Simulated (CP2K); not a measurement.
TiRh, 2 atoms in the cell. It takes space group P4/mmm (No. 123, tetragonal). Conventional cell: a = 2.988 Å, b = 2.988 Å, c = 3.350 Å, α = 90.00°, β = 90.00°, γ = 90.00°. Around Rh (site symmetry 4/mmm) lie 8 Ti at 2.70 Å and 4 Rh at 2.99 Å. Around Ti (site symmetry 4/mmm) lie 8 Rh at 2.70 Å and 4 Ti at 2.99 Å. 

```yaml
Program: CP2K 2026.2
Task: relaxation of cell and atoms
Functional: PBEsol
Potentials_or_basis: POTENTIAL_UZH Rh GTH-PBE-q17, Ti GTH-PBE-q12; TZVP-MOLOPT-PBE-GTH basis
Density_cutoff: 6123 eV
k_mesh: 7 × 7 × 6
Occupations: fermi-dirac, width 0.05 eV
Spin: no spin polarisation
Target_pressure: 5 GPa
SCF_solver: diagonalisation with k points
Quickstep_method: GPW
EPS_DEFAULT: 1.0E-9
EPS_SCF: 1.0E-6
MAX_SCF: 100
SCF_GUESS: ATOMIC
Mesh_centred_on_Gamma: yes
CHOLESKY: OFF
EPS_EIGVAL: 1.0E-7
MIXING_METHOD: BROYDEN_MIXING
MIXING_ALPHA: 0.4
NBUFFER: 8
NGRIDS: 5
EXTRAPOLATION: USE_PREV_P
Basis_sets: Rh TZVP-MOLOPT-PBE-GTH-q17, Ti TZVP-MOLOPT-PBE-GTH-q12
Potentials: Rh GTH-PBE-q17 of POTENTIAL_UZH, Ti GTH-PBE-q12 of POTENTIAL_UZH
ADDED_MOS: "[16]"
Optimiser: BFGS
Most_steps: 40
KEEP_SPACE_GROUP: yes
Force_threshold_eV/A: 0.03 eV/Å
PRESSURE_TOLERANCE_bar: 200 bar
Target_pressure_GPa: 5 GPa
REL_CUTOFF_Ry: 60 Ry
MIXING_BETA_1/bohr: 1.5 1/bohr
CUTOFF_of_the_grids: 450 Ry
```

Potentials or basis: POTENTIAL_UZH Rh GTH-PBE-q17, Ti GTH-PBE-q12; TZVP-MOLOPT-PBE-GTH basis.

Run with:

```console
$ OMP_NUM_THREADS=1 cp2k.psmp -i tirh_vcrelax.inp -o tirh_vcrelax.out
```

Hardware: 1 thread of Arm Neoverse V2 (shared host).

Question: How long does it take, and how much memory?

Answer: It took 5.4 min on 1 thread of Arm Neoverse V2, with other jobs on the host, peak memory 0.41 GiB. Counts: scf iterations 59, k points 148, basis 70, bands 31, force evaluations 6, ion steps 6.
